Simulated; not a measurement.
# Ag: from pressures at one cell to lattice constants

```xyz
1
Lattice="0.0000 2.0431 2.0431 2.0431 0.0000 2.0431 2.0431 2.0431 0.0000" Properties=species:S:1:pos:R:3 pbc="T T T"
Ag    0.0000    0.0000    0.0000
```

The cell is COD entry 9008459, as deposited and not checked against the literature; nothing was relaxed.

All-electron LAPW, scalar-relativistic.

Settings: a Γ-centred 15×15×15 k mesh, Fermi–Dirac smearing of 0.05 eV, basis error target 1 meV/atom, no spin polarisation.

With PBE, a Birch–Murnaghan fit over five volumes gives V0 = 17.83 Å³/atom, B0 = 90.6 GPa and B0′ = 5.87. At the listed cell (17.06 Å³/atom) the functionals give these pressures:

```csv
functional,P (GPa)
PBE,4.54
LDA,-7.45
PBEsol,-2.77
r²SCAN,1.39
```

(1) Taking the stiffness at this cell, B = B0 + B0′P = 117.3 GPa, to hold for all functionals, estimate each one's zero-pressure volume for this shape.

(2) A second LDA run at V/V(cell) = 1.04 gives -10.73 GPa. Use both LDA points to improve its estimate.

## Answers

(1) Murnaghan's form from the cell, V0 = V (1 − B0′P/B)^(−1/B0′), gives LDA 16.16, PBEsol 16.68, r²SCAN 17.27 Å³/atom, against 17.83 for PBE; in length, LDA -3.2 %, PBEsol -2.2 %, r²SCAN -1.1 % from PBE. Each functional's own stiffness differs, by 20 to 30 % at times, and the shifts of volume are uncertain by as much.

(2) The mean modulus over that step is −ΔP/Δln V = 83 GPa. A Murnaghan curve with the same B0′ through both points has B0 = 137 GPa and V0 = 15.98 Å³/atom, which replaces the first estimate of 16.16.

Cost: 16 timed runs behind this needed 4.8 to 12 s of wall time each (median 7.2 s), on one thread of Arm Neoverse V1 or Intel Xeon 6975P-C (Granite Rapids), where recorded. Launch command of the longest: `dft run input.yaml --threads 1 --pin off --max-ram 2048MiB --backend cpu --events-out ev --progress --plain --runs-dir out`. Some hosts were shared, so the times are rough. The program was a development build.
